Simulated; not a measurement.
Crystal: ScAl.

```
Sc Al
1.0
     3.37035    0.00000    0.00000
     0.00000    3.37035    0.00000
     0.00000    0.00000    3.37035
Sc Al
1 1
Direct
  0.50000 0.50000 0.50000
  0.00000 0.00000 0.00000
```

The cell comes from a database or a generator and needn't be the stable form of this composition.

Base run:

```yaml
Program: an electronic-structure code
Functional: PBE
Potentials_or_basis: built-in PAW
Cutoff: "420 eV (not typed: the program's choice for these potentials)"
k_mesh: 8 × 8 × 8
Occupations: fermi-dirac, width 0.05 eV
Spin: no spin polarisation
Hubbard_terms: Sc d U = 2 eV
```

Its results: band gap on the k mesh none (metal or under the smearing width); pressure 3.1 GPa.

**Question.** The run is repeated on the same cell with these changes: hubbard terms from Sc d U = 2 eV to none; hubbard projectors from ortho-atomic (the default) to none. What comes out?

**Answer.** Band gap on the k mesh none (metal or under the smearing width); pressure 0.6 GPa.

Caveats: U without spin polarisation on a metal has little footing (some runs); the U is typed as a test and isn't derived for this compound (some runs).

Wall times with 2 atoms in the input: PBE single point, 0.77 s; PBE+U single point, 1.1 s. They ran on 2 threads of Arm Neoverse V1. Each time covers all that its run computed. The hosts were shared, so the times are rough. The program was a development build.
